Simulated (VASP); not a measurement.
# Elastic tensor from stress against strain for 5 systems

HSE06, elastic tensor from stress against strain, VASP 6.6.1. Geometry: relaxed with this functional; Strain step: 0.005. Cutoff, mesh and other numerical settings are chosen for each system.

| System | Space group | k mesh | Bulk modulus (GPa) | Shear modulus (GPa) |
|---|---|---|---|---|
| C | Fd-3m | 9 × 9 × 9 | 472.8 | 563.5 |
| MgO | Fm-3m | 8 × 8 × 8 | 170.9 | 135.1 |
| PbS | Fm-3m | 5 × 5 × 5 | 57.5 | 32.5 |
| SnSe | Fm-3m | 6 × 6 × 6 | 54.0 | 31.4 |
| SnTe | Fm-3m | 5 × 5 × 5 | 45.1 | 30.7 |

Limits: the cell was relaxed beforehand at a higher cutoff and on a dense mesh; whether these settings would do for relaxing it wasn't tried.

## Input for SnSe (Fm-3m)

INCAR:
```
PREC = Accurate
ENCUT = 360
EDIFF = 1E-7
ISMEAR = 0
SIGMA = 0.02
LREAL = False
LASPH = True
ALGO = All
NELM = 120
LWAVE = False
LCHARG = False
GGA = PE
LHFCALC = True
HFSCREEN = 0.2
PRECFOCK = Fast
ISIF = 2
KPAR = 8
IBRION = 2
NSW = 30
EDIFFG = -0.002
```

KPOINTS:
```
Automatic mesh
0
Gamma
  6 6 6
  0 0 0
```

POSCAR.step1:
```
SeSn
 1.0000000000000000
     0.0000000000000000    2.9977203891321285    2.9977203891321285
     2.9827317871864678    0.0000000000000000    2.9977203891321285
     2.9827317871864678    2.9977203891321285    0.0000000000000000
 Sn  Se
   1   1
Direct
  0.0000000000000000  0.0000000000000000  0.0000000000000000
  0.5000000000000000  0.5000000000000000  0.5000000000000000
```

POSCAR.step2:
```
SeSn
 1.0000000000000000
     0.0000000000000000    2.9977203891321285    2.9977203891321285
     3.0127089910777887    0.0000000000000000    2.9977203891321285
     3.0127089910777887    2.9977203891321285    0.0000000000000000
 Sn  Se
   1   1
Direct
  0.0000000000000000  0.0000000000000000 -0.0000000000000000
  0.5000000000000000  0.5000000000000000  0.5000000000000000
```

POSCAR.step3:
```
SeSn
 1.0000000000000000
     0.0000000000000000    2.9902260881592984    2.9902260881592984
     2.9977203891321285   -0.0074943009728303    2.9977203891321285
     2.9977203891321285    2.9977203891321285   -0.0074943009728303
 Sn  Se
   1   1
Direct
  0.0000000000000000  0.0000000000000000  0.0000000000000000
  0.5000000000000000  0.5000000000000000  0.5000000000000000
```

POSCAR.step4:
```
SeSn
 1.0000000000000000
     0.0000000000000000    3.0052146901049586    3.0052146901049586
     2.9977203891321285    0.0074943009728303    2.9977203891321285
     2.9977203891321285    2.9977203891321285    0.0074943009728303
 Sn  Se
   1   1
Direct
  0.0000000000000000  0.0000000000000000 -0.0000000000000000
  0.5000000000000000  0.5000000000000000  0.5000000000000000
```

Commands (each step's output is kept before the next begins):
```
cat potpaw_PBE.64/Sn_d/POTCAR potpaw_PBE.64/Se/POTCAR > POTCAR
cp POSCAR.step1 POSCAR
mpirun -np 8 vasp_std > vasp.out
rm WAVECAR CHG
cp POSCAR.step2 POSCAR
mpirun -np 8 vasp_std > vasp.out
rm WAVECAR CHG
cp POSCAR.step3 POSCAR
mpirun -np 8 vasp_std > vasp.out
rm WAVECAR CHG
cp POSCAR.step4 POSCAR
mpirun -np 8 vasp_std > vasp.out
```

Cost: 5 timed runs behind this (inputs of 2 atoms) took 11 to 24 min of wall time each (median 20 min), on 8 MPI ranks of Intel Xeon 6975P-C (Granite Rapids) or Intel Xeon Platinum 8259CL (Skylake/Cascade Lake). The hosts were shared with other jobs, which can slow a run.
